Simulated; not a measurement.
MgTl:

```xyz
2
Lattice="3.6280 0.0000 0.0000 0.0000 3.6280 0.0000 0.0000 0.0000 3.6280" Properties=species:S:1:pos:R:3 pbc="T T T"
Tl    1.8140    1.8140    1.8140
Mg    0.0000    0.0000    0.0000
```

```yaml
Program: an electronic-structure code
Task: single point
Functional: PBE
Potentials_or_basis: built-in PAW
Cutoff: "420 eV (not typed: the program's choice for these potentials)"
k_mesh: 7 × 7 × 7
Occupations: fermi-dirac, width 0.05 eV
Spin: no spin polarisation
```

On this cell: pressure 1.3 GPa; largest force zero by symmetry; band gap on the k mesh none (metal or under the smearing width).

The same run follows on a disturbed copy (atoms moved at random, drawn with an rms of 0.05 Å):

```
Tl Mg
1.0
     3.62800    0.00000    0.00000
     0.00000    3.62800    0.00000
     0.00000    0.00000    3.62800
Tl Mg
1 1
Direct
  0.49819 0.50167 0.49561
  0.99246 0.00681 0.00987
```

Task: What changes?

Result: The energy (extrapolated to zero smearing) moves by +1.6 meV/atom; pressure 1.3 GPa; largest force 0.106 eV/Å; band gap on the k mesh none (metal or under the smearing width).

Forces in eV/Å, atoms in the order of the input:
```
Tl  -0.038  0.034  0.093
Mg   0.038 -0.034 -0.093
```

Time and hardware: of two timed runs behind this (PBE single point; inputs of 2 atoms), the shorter needed 0.65 s of wall time and the longer 4.4 s, on 2 threads of Arm Neoverse V2. Launch command: `dft run input.yaml --threads 2 --pin off --max-ram 5120MiB --backend cpu --events-out ev --progress --plain --runs-dir out`. The hosts were shared, and the program was a development build.
